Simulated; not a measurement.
Gradients around a point defect in TiO2 with phosphorus replacing Ti

Defect: phosphorus replacing Ti, cell charge +1, 36 atoms; a supercell of TiO2 (rutile type, P4_2/mnm) built from a COD entry, with the ions relaxed around the defect (PBE).

Space group Pmmm (No. 47); a = 6.4944, b = 6.4944, c = 8.8722 Å.

```csv
site,Wyckoff,site symmetry,x,y,z
P,1a,mmm,0.0000,0.0000,0.0000
Ti2,2q,mm2,0.0000,0.0000,0.3321
Ti4,1f,mmm,0.5000,0.5000,0.0000
Ti5,2t,mm2,0.5000,0.5000,0.3325
Ti7,2s,mm2,0.5000,0.0000,0.1658
Ti8,1d,mmm,0.5000,0.0000,0.5000
Ti10,2r,mm2,0.0000,0.5000,0.1622
Ti11,1g,mmm,0.0000,0.5000,0.5000
O13,2i,2mm,0.2888,0.0000,0.0000
O14,4w,.m.,0.3028,0.0000,0.3317
O16,2k,2mm,0.8041,0.5000,0.0000
O17,4x,.m.,0.8073,0.5000,0.3299
O19,4v,m..,0.5000,0.3039,0.1665
O20,2p,m2m,0.5000,0.3039,0.5000
O22,4u,m..,0.0000,0.8210,0.1429
O23,2n,m2m,0.0000,0.8063,0.5000
```

One atom of each set is listed.

All values are calculated (DFT, PBE, plane waves and PAW, scalar-relativistic, 420 eV cutoff, Γ-centred 3×3×2 k-points, Fermi–Dirac smearing 0.01 eV, cell charge +1), not measured.

C_Q = eQV_zz/h, which is 24.18 MHz for Q = 1 b and V_zz = 10²¹ V/m²; η = (V_xx − V_yy)/V_zz.

Moments used: Q(17O) = -25.58 mb; Q(47Ti) = 302.0 mb. A dash for C_Q marks nuclei without such a moment.

The last gradient column comes from a run on the pure host: its own cell of 6 atoms at the same lattice, PBE, 7×7×11 k-points, ions relaxed with PBE. Small differences can come from the two k-meshes. Its pressure is 5 GPa.

(1) List the sites by distance from the defect with their parameters.

## Answers

(1) The run is not spin-polarised.

```tsv
site	atoms alike	distance (Å)	to the next image (Å)	V_zz (10²¹ V/m²)	η	C_Q (MHz)	V_zz (η) in the pure host
P	1	0.00	6.49	4.45	0.05	–	Ti -1.99 (0.09)
O22	4	1.72	5.48	10.06	0.60	-6.23	2.39 (1.00)
O13	2	1.88	4.62	10.06	0.40	-6.22	2.39 (1.00)
Ti2	2	2.95	5.93	4.79	0.11	35.0	-1.99 (0.09)
O16	2	3.49	3.49	2.29	0.70	-1.42	2.39 (1.00)
O14	4	3.54	5.40	2.53	0.99	-1.56	2.39 (1.00)
Ti8	1	5.50	5.50	1.44	0.69	10.5	-1.99 (0.09)
O20	2	5.84	5.84	2.11	0.82	-1.30	2.39 (1.00)
```

The nearest sites are listed, then the nearest (where missing) and the farthest of each element: 8 of 16 sites, with |V_zz| up to 7.23 on the others.

Against the pure host, among the host's own atoms, the gradient tensor moves most on O22 at 1.72 Å, by 9.15 along its most changed direction (V_zz from 2.39 to 10.06, now along another axis); on O20, the farthest listed (5.84 Å), it moves by 0.47. On O22, Ti2 and Ti8 the largest value lies along another axis than in the host, so the two V_zz can't be compared directly.

The impurity has 6 O at 1.72–1.88 Å.

The defect repeats with the cell of 36 atoms, so it feels its images. O16, Ti8 and O20 lie about as near to a second image as to the first, so V_zz and η there (zeros too) aren't those beside a lone defect. The relaxation keeps the site symmetry mmm of the start, so the impurity can't leave its site; a start off the site could end lower. A uniform background compensates the cell's charge. Where η is near 1 the sign of V_zz means little.

The relaxation (7 steps) took 5.8 min of wall time (5.8 min of CPU time) and 0.98 GiB at its peak, on 1 thread of Arm Neoverse V1 (aarch64; 8 cores open to the job, memory cap 3.0 GiB, no GPU), a shared host with a load of 1.0 a core.
